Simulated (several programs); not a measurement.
CsAuBr3 (I4/mmm) from a database structure, relaxed with r2SCAN in the unnamed code, was computed with several methods. Space group I4/mmm (No. 139), tetragonal; a = 7.807 Å, c = 11.486 Å in the conventional setting, 35.00 Å³ an atom. Cs is surrounded by 12 Br at 3.93–3.99 Å; Au is surrounded by 4 Br at 2.49 Å; Au is surrounded by 2 Br at 2.44 Å; Br is surrounded by 1 Au at 2.44 Å and 4 Cs at 3.93 Å; Br is surrounded by 1 Au at 2.49 Å and 4 Cs at 3.99 Å. Spin-unpolarised throughout.

Space group I4/mmm (No. 139). a = 7.807 Å, b = 7.807 Å, c = 11.486 Å, α = 90.00°, β = 90.00°, γ = 90.00°
```csv
atom,site,symmetry,x,y,z
Cs,4d,-4m2,0.5000,0.0000,0.2500
Au,2a,4/mmm,0.0000,0.0000,0.0000
Au,2b,4/mmm,0.5000,0.5000,0.0000
Br,4e,4mm,0.0000,0.0000,0.2874
Br,8h,m.2m,0.7745,0.2255,0.0000
```

Gaps and times are for a single point on this cell; volume and bulk modulus come from each method's own relaxation or energy curve at fixed shape, which is too stiff where a cell has free coordinates or axes. Times are rough, from shared hosts (Arm Neoverse V1; Intel Xeon Platinum 8488C), and each method has its own mesh and cell size. A double dagger marks a value from a curve with shape and coordinates held. PM6 (MOPAC), PM7 (MOPAC), GFN1-xTB (tblite), GFN2-xTB (tblite) treat a cluster of cells at its zone centre, which samples few k points: where these miss a band edge, the gap comes out too large for that reason alone. Gaps from k meshes are read at a limited set of points (mesh, symmetry points, PBE's band edges), so each method's own least gap may be somewhat smaller. xTB and the PM methods were fitted mostly to molecules, and can miss a solid's gap by electronvolts. Minimal bases can be far off for gaps. Times of the plane-wave ladder aren't listed, since it ran on unlike processors and cards. d marks a direct gap, i an indirect one (no mark: not told apart), a dash a value that wasn't computed or didn't pass its checks.

```json
{"method": "PBEsol", "kind": "semilocal", "gap (eV)": "–", "own volume (Å³/atom)": "33.02", "bulk modulus (GPa)": "–", "atoms computed": "10", "processor time": "–"}
{"method": "GFN1-xTB (tblite)", "kind": "tight binding", "gap (eV)": "1.38", "own volume (Å³/atom)": "34.24‡", "bulk modulus (GPa)": "30‡", "atoms computed": "cluster", "processor time": "–"}
{"method": "GFN2-xTB (tblite)", "kind": "tight binding", "gap (eV)": "0.63", "own volume (Å³/atom)": "33.99‡", "bulk modulus (GPa)": "17‡", "atoms computed": "cluster", "processor time": "–"}
{"method": "PM7 (MOPAC)", "kind": "semi-empirical", "gap (eV)": "6.37", "own volume (Å³/atom)": "–", "bulk modulus (GPa)": "–", "atoms computed": "cluster", "processor time": "–"}
{"method": "PM6 (MOPAC)", "kind": "semi-empirical", "gap (eV)": "5.62", "own volume (Å³/atom)": "–", "bulk modulus (GPa)": "–", "atoms computed": "cluster", "processor time": "–"}
{"method": "light PBE (260 eV and a coarse mesh)", "kind": "light plane-wave", "gap (eV)": "0.51 i", "own volume (Å³/atom)": "–", "bulk modulus (GPa)": "–", "atoms computed": "10", "processor time": "6.7 s"}
{"method": "PBE/SZV (CP2K)", "kind": "small basis", "gap (eV)": "0.47 i", "own volume (Å³/atom)": "–", "bulk modulus (GPa)": "–", "atoms computed": "10", "processor time": "–"}
{"method": "LDA", "kind": "semilocal", "gap (eV)": "0.63 i", "own volume (Å³/atom)": "30.76", "bulk modulus (GPa)": "–", "atoms computed": "10", "processor time": "–"}
{"method": "PBE", "kind": "semilocal", "gap (eV)": "0.63 i", "own volume (Å³/atom)": "37.26", "bulk modulus (GPa)": "26‡", "atoms computed": "10", "processor time": "–"}
{"method": "PBE/DZVP (CP2K)", "kind": "small basis", "gap (eV)": "0.58 i", "own volume (Å³/atom)": "37.35‡", "bulk modulus (GPa)": "26‡", "atoms computed": "10", "processor time": "–"}
{"method": "r2SCAN", "kind": "semilocal", "gap (eV)": "0.69 i", "own volume (Å³/atom)": "35.00", "bulk modulus (GPa)": "32‡", "atoms computed": "10", "processor time": "–"}
{"method": "PBE+SOC", "kind": "semilocal", "gap (eV)": "0.61 i", "own volume (Å³/atom)": "–", "bulk modulus (GPa)": "–", "atoms computed": "10", "processor time": "–"}
{"method": "PBE0", "kind": "hybrid", "gap (eV)": "1.63 i", "own volume (Å³/atom)": "–", "bulk modulus (GPa)": "–", "atoms computed": "10", "processor time": "–"}
{"method": "HSE06", "kind": "hybrid", "gap (eV)": "1.06 i", "own volume (Å³/atom)": "–", "bulk modulus (GPa)": "–", "atoms computed": "10", "processor time": "–"}
```

Task: How far from the measured values lie the methods that can be set against them?

Result:
- Volume, measured 34.5 Å³ an atom: PBEsol -4.3 %, LDA -10.9 %, PBE +8.0 %, r2SCAN +1.4 %.
The calculations are for a static lattice; samples hold vibrations, temperature and, in optical gaps, excitons. A measured value is shown where most reports agree with it, and only for the quantities listed. Sources: 34.5 Å³ an atom (from the lattice constants; a; 298 K; “Single crystal growth by self-flux method of the mixed valence gold halides Cs2[Au^IX2][Au^IIIX4] (X=Br,I)”; 2011; arxiv:1111.7017).

Only the rows marked +SOC include spin-orbit coupling.
